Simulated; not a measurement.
# WN2: short molecular dynamics at 1800 K

All numbers below come from DFT PBEsol, scalar-relativistic, plane waves, PAW. Settings: plane waves to 420 eV, k-mesh 2×2×2 (shifted by 0.5, 0.5, 0.5 steps), Fermi–Dirac smearing 0.16 eV. The mesh is coarse. Spin–orbit coupling is left out, which can shift energies with elements as heavy as these. No spin polarisation.

18 atoms, starting at 1.06 times the perfect crystal's volume (space group P-6m2, the cell as given, not relaxed at this level); constant energy, velocities drawn at 1800 K, fixed cell; 80 steps of 2 fs. The run is short and not equilibrated.

First frame:

```yaml
crystal:
  lattice:
    - [4.46042, -2.57522, 0.00000]
    - [0.00000, 5.15044, 0.00000]
    - [0.00000, 0.00000, 7.95524]
  atoms:
    - { symbol: W, position: [0.33333, 0.33333, 0.25000] }
    - { symbol: W, position: [0.33333, 0.33333, 0.75000] }
    - { symbol: W, position: [0.00000, 0.66667, 0.25000] }
    - { symbol: W, position: [0.00000, 0.66667, 0.75000] }
    - { symbol: W, position: [0.66667, 0.00000, 0.25000] }
    - { symbol: W, position: [0.66667, 0.00000, 0.75000] }
    - { symbol: N, position: [0.66667, 0.33333, 0.40912] }
    - { symbol: N, position: [0.66667, 0.33333, 0.90912] }
    - { symbol: N, position: [0.33333, 0.66667, 0.40912] }
    - { symbol: N, position: [0.33333, 0.66667, 0.90912] }
    - { symbol: N, position: [0.00000, 0.00000, 0.40912] }
    - { symbol: N, position: [0.00000, 0.00000, 0.90912] }
    - { symbol: N, position: [0.66667, 0.33333, 0.09088] }
    - { symbol: N, position: [0.66667, 0.33333, 0.59088] }
    - { symbol: N, position: [0.33333, 0.66667, 0.09088] }
    - { symbol: N, position: [0.33333, 0.66667, 0.59088] }
    - { symbol: N, position: [0.00000, 0.00000, 0.09088] }
    - { symbol: N, position: [0.00000, 0.00000, 0.59088] }
```

```yaml
Mean_temperature_over_the_second_half: 883 K
Mean_pressure_over_the_second_half_kinetic_part_included: -19.2 GPa
Mean_potential_energy_above_the_perfect_crystal_as_given_at_volume_ratio_1;_besides_heat_the_difference_comes_from_the_volume_6_%_larger_and_the_crystal's_own_forces_of_up_to_0.21_eV/Å_and_pressure_of_-6.3_GPa;_its_own_run_had_another_smearing_without_effect_beside_its_gap: 171 meV/atom
Drift_of_the_conserved_energy_over_the_run: 1.4 meV/atom
Mean-square_drift_of_N_from_first_to_last_step_mean_shift_of_all_atoms_removed: 0.02 Å²
Mean-square_drift_of_W_from_first_to_last_step_mean_shift_of_all_atoms_removed: 0.00 Å²
```

Pair distribution functions g(r), second half of the run, up to half the cell's height:

| r (Å) | N-N | N-W |
| --- | --- | --- |
| 1.25 | 0.0 | 0.0 |
| 1.35 | 1.6 | 0.0 |
| 1.45 | 2.6 | 0.0 |
| 1.55 | 1.5 | 0.0 |
| 1.65 | 0.1 | 0.0 |
| 1.75 | 0.0 | 0.0 |
| 1.85 | 0.0 | 0.0 |
| 1.95 | 0.0 | 0.7 |
| 2.05 | 0.0 | 5.3 |
| 2.15 | 0.0 | 7.1 |

Along the run (potential energy from its first value; pressure with the kinetic part):

```csv
t (fs),T (K),ΔE_pot (meV/atom),P (GPa)
0.0,1800,0.0,-22.3
6.0,1191,75.6,-19.6
12.0,379,175.8,-17.0
18.0,488,162.0,-18.3
24.0,1010,97.4,-20.4
30.0,1140,81.8,-20.6
36.0,1029,95.0,-20.2
42.0,592,149.2,-17.6
48.0,523,157.7,-16.4
54.0,941,105.9,-18.7
60.0,1066,90.6,-21.1
66.0,815,122.0,-20.8
72.0,940,106.3,-20.4
78.0,1136,82.0,-19.4
84.0,952,105.1,-17.9
90.0,875,114.5,-19.0
96.0,970,102.4,-21.3
102.0,846,118.2,-20.6
108.0,961,103.6,-19.7
114.0,917,108.8,-18.3
120.0,637,143.8,-17.2
126.0,783,125.4,-18.9
132.0,997,99.2,-20.5
138.0,964,103.2,-20.4
144.0,806,122.9,-19.3
150.0,770,127.2,-18.6
156.0,869,115.2,-18.6
```

Cost: 1 run of about 13 core-minutes (earlier runs that led there not counted), on Arm Neoverse N1 (shared hosts).